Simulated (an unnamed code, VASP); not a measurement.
This is a calculation of KBr for VASP 6.6.1.

The input INCAR:

```
SYSTEM = KBr
PREC = Accurate
ENCUT = 600
EDIFF = 1E-6
ISMEAR = -1
SIGMA = 0.05
LREAL = .FALSE.
LASPH = .TRUE.
NELM = 80
ALGO = Normal
ISIF = 3
LWAVE = .FALSE.
LCHARG = .FALSE.
GGA = RP
IVDW = 12
IBRION = 2
NSW = 80
EDIFFG = -0.02
```

KPOINTS

```
Automatic mesh
0
G
  7 7 7
  0 0 0
```

Contents of POSCAR:

```
KBr
1.0
    0.0000000000      3.3000000000      3.3000000000
    3.3000000000      0.0000000000      3.3000000000
    3.3000000000      3.3000000000      0.0000000000
Br K
1 1
Direct
    0.5000000000      0.5000000000      0.5000000000
    0.0000000000      0.0000000000      0.0000000000
```

Potentials or basis: VASP PAW PBE potentials, release 64 (Br, K_sv).

Run with:

```sh
$ cat potpaw_PBE.64/Br/POTCAR potpaw_PBE.64/K_sv/POTCAR > POTCAR
$ mpirun -np 1 vasp_std > vasp.out
```

Problem. Set up the same calculation for the unnamed code. Potentials there: all-electron LAPW, scalar-relativistic.

Solution. As run (the cutoff follows the program's own potentials):

File input.yaml:

```yaml
crystal:
  lattice:
    - [0.0, 3.3, 3.3]
    - [3.3, 0.0, 3.3]
    - [3.3, 3.3, 0.0]
  atoms:
    - { symbol: Br, position: [0.5, 0.5, 0.5] }
    - { symbol: K, position: [0.0, 0.0, 0.0] }
kpoints:
  mp_grid: { grid: [7, 7, 7] }
scf:
  occupations: { method: fermi_dirac, width: 0.05 }
hamiltonian:
  xc: rpbe
  dispersion: d3bj
  pseudopotentials: { kind: all_electron, lapw: { basis_error: 0.001 } }
output:
  forces: true
  stress: true
relax:
  f_tol: 0.02
  max_steps: 60
  cell: {}
```

Potentials or basis: all-electron LAPW, scalar-relativistic.

Command:

```bash
$ dft run input.yaml --threads 1 --pin off --max-ram 3072MiB --backend cpu --events-out ev --progress --plain --runs-dir out
```

Both were run:

|  | VASP | unnamed code | unnamed code less VASP |
| --- | --- | --- | --- |
| relaxed volume (Å³/atom) | 27.42 | 27.22 | -0.201 |
| relaxed cell length with the largest relative difference (Å) | 4.265 | 4.254 | -0.0105 |
| energy change over the relaxation (meV/atom) | -165 | -170 | -5.4 |

The unnamed code ran all-electron here, so the differences hold the error of VASP's frozen core and of both bases.

Caveats: the volume moved by over 15 %; the volume moved by -24 % from the deposited cell, more than functionals usually miss; the PAW data sets were made with another functional, which shifts forces and pressure a little (VASP). A k mesh can miss the band edges.

Time and hardware:

- unnamed code: 8.6 s of wall time on 1 thread of an Intel Xeon Platinum 8488C (Sapphire Rapids), started by `dft run input.yaml --threads 1 --pin off --max-ram 3072MiB --backend cpu --events-out ev --progress --plain --runs-dir out`.

Each time is that of a single run on a host shared with other jobs, which can slow it. The unnamed code's time covers its whole relaxation, of 6 steps. The unnamed code was a development build.
